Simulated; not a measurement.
Crystal: YN.

```
Y N
1.0
     0.00000    2.64799    2.64799
     2.64799    0.00000    2.64799
     2.64799    2.64799    0.00000
Y N
1 1
Direct
  0.00000 0.00000 0.00000
  0.25000 0.25000 0.25000
```

The cell comes from a database or a generator and needn't be the stable form of this composition.

Base run:

```yaml
Program: an electronic-structure code
Functional: r2SCAN50
Potentials_or_basis: built-in PAW
Cutoff: 500 eV
Density_cutoff: 2000 eV
k_mesh: 5 × 5 × 5
Occupations: fermi-dirac, width 0.05 eV
Spin: no spin polarisation
```

Its results: band gap on the k mesh 5.81 eV, indirect (least direct gap 6.25 eV).

Question: The run is repeated on the same cell with these changes: functional from r2SCAN50 to B3LYP; cutoff from 500 eV to 420 eV; density cutoff from 2000 eV to 1680 eV. What comes out?

Answer: Band gap on the k mesh 3.80 eV, indirect (least direct gap 4.03 eV).

Caveats: the k mesh misses the band edges, so the gap on the mesh is wider than the one along the path.

Not every run made on this cell is shown here.

Wall-clock times with 2 atoms in the input: B3LYP band structure, 25 s; r2SCAN50 band structure, 29 s. They ran on one NVIDIA H100 GPU, with 2 threads of AMD EPYC 7R13 (Zen 3). The times give a sense of scale, and aren't a controlled comparison. The hosts were shared, so the times are rough. The program was a development build.
